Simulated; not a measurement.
# Ga2Pt: stress in a strained cell

Aim: deform Ga2Pt (equal xy, yz and zx engineering shear strains of +2 %) and compute stress, forces and field gradients with LAPW, PAW and all-electron datasets made for the crystal.

Method: DFT PBEsol, scalar-relativistic.

### 1 The system as given

Symmetry: Fm-3m, No. 225, cubic system. The conventional cell has a = 5.911 Å, b = 5.911 Å, c = 5.911 Å, α = 90.00°, β = 90.00°, γ = 90.00°. Ga (site symmetry -43m) has 4 Pt at 2.56 Å as nearest neighbours. Around Pt (site symmetry m-3m) lie 8 Ga at 2.56 Å.

Structure file:

```xyz
3
Lattice="0.0000 2.9555 2.9555 2.9555 0.0000 2.9555 2.9555 2.9555 0.0000" Properties=species:S:1:pos:R:3 pbc="T T T"
Ga    1.4778    1.4777    1.4777
Ga    4.4333    4.4332    4.4332
Pt    0.0000    0.0000    0.0000
```

Atoms are numbered in the order of the input: Ga1, Ga2, Pt3.

### 2 The deformed structure

Space group Fm-3m before, R-3m after.

### 3 All-electron LAPW

Input file input.yaml:

```yaml
crystal:
  lattice:
    - [0.05911, 2.985055, 2.985055]
    - [2.985055, 0.05911, 2.985055]
    - [2.985055, 2.985055, 0.05911]
  atoms:
    - { symbol: Ga, position: [0.25, 0.25, 0.25] }
    - { symbol: Ga, position: [0.75, 0.75, 0.75] }
    - { symbol: Pt, position: [0.0, 0.0, 0.0] }
kpoints:
  mp_grid: { grid: [12, 12, 12] }
  band_path:
    path:
      - [0.0, 0.0, 0.0]
      - [0.5, 0.5, 0.5]
      - [0.2451701269, 0.5, 0.7548298731]
      - [-0.2451701269, 0.2451701269, 0.5]
      - [0.0, 0.0, 0.5]
      - [0.0, 0.0, 0.0]
      - [-0.3725850634, 0.0, 0.3725850634]
      - [0.0, 0.3725850634, 0.6274149366]
      - [0.0, 0.5, 0.5]
    npoints: 5
scf:
  occupations: { method: fermi_dirac, width: 0.05 }
hamiltonian:
  xc: pbesol
  pseudopotentials: { kind: all_electron, lapw: { basis_error: 0.001 } }
output:
  forces: true
  stress: true
  eigenvalues: true
```

The run is started by

```sh
dft run input.yaml --threads 1 --pin off --max-ram 4096MiB --backend cpu --events-out ev --progress --plain --runs-dir out
```

### 4 PAW on the default files

Input file input.yaml:

```yaml
crystal:
  lattice:
    - [0.05911, 2.985055, 2.985055]
    - [2.985055, 0.05911, 2.985055]
    - [2.985055, 2.985055, 0.05911]
  atoms:
    - { symbol: Ga, position: [0.25, 0.25, 0.25] }
    - { symbol: Ga, position: [0.75, 0.75, 0.75] }
    - { symbol: Pt, position: [0.0, 0.0, 0.0] }
kpoints:
  mp_grid: { grid: [12, 12, 12] }
scf:
  occupations: { method: fermi_dirac, width: 0.05 }
hamiltonian:
  xc: pbesol
  pseudopotentials: { kind: paw }
output:
  forces: true
  stress: true
  eigenvalues: true
  efg: { contact_densities: true }
```

### 5 Datasets made for this crystal

Changes to input.yaml since step 4:

```diff
@@ -15,3 +15,3 @@
   xc: pbesol
-  pseudopotentials: { kind: paw }
+  pseudopotentials: { kind: all_electron, datasets: crystal }
 output:
```

(Steps that only read results are left out.)

Before running it: what results should come out? Wanted: pressure; largest shear or deviatoric stress.

As calculated:

| quantity | value |
| --- | --- |
| pressure | LAPW 0.85, PAW 0.80, crystal datasets 0.85 GPa |
| largest shear or deviatoric stress (LAPW) | 1.56 GPa |

The largest part of the stress beyond the pressure is 1.56 GPa in size; the atoms are carried along and not relaxed. No run of the undeformed cell stands beside it, so the pressure holds what the given cell had before the change. PAW: stress within 0.05 GPa of LAPW, forces within 1 meV/Å. Crystal datasets: stress within 0.01 GPa of LAPW, forces within 1 meV/Å. Spin-orbit coupling is left out, though the cell holds Pt; in elements this heavy it can shift bands and gaps by tenths of an eV.

Time and hardware: 3 timed runs behind this (inputs of 3 atoms) took 15 s to 3 min of wall time each, on one thread of Arm Neoverse V1. The hosts were shared, and the program was a development build.
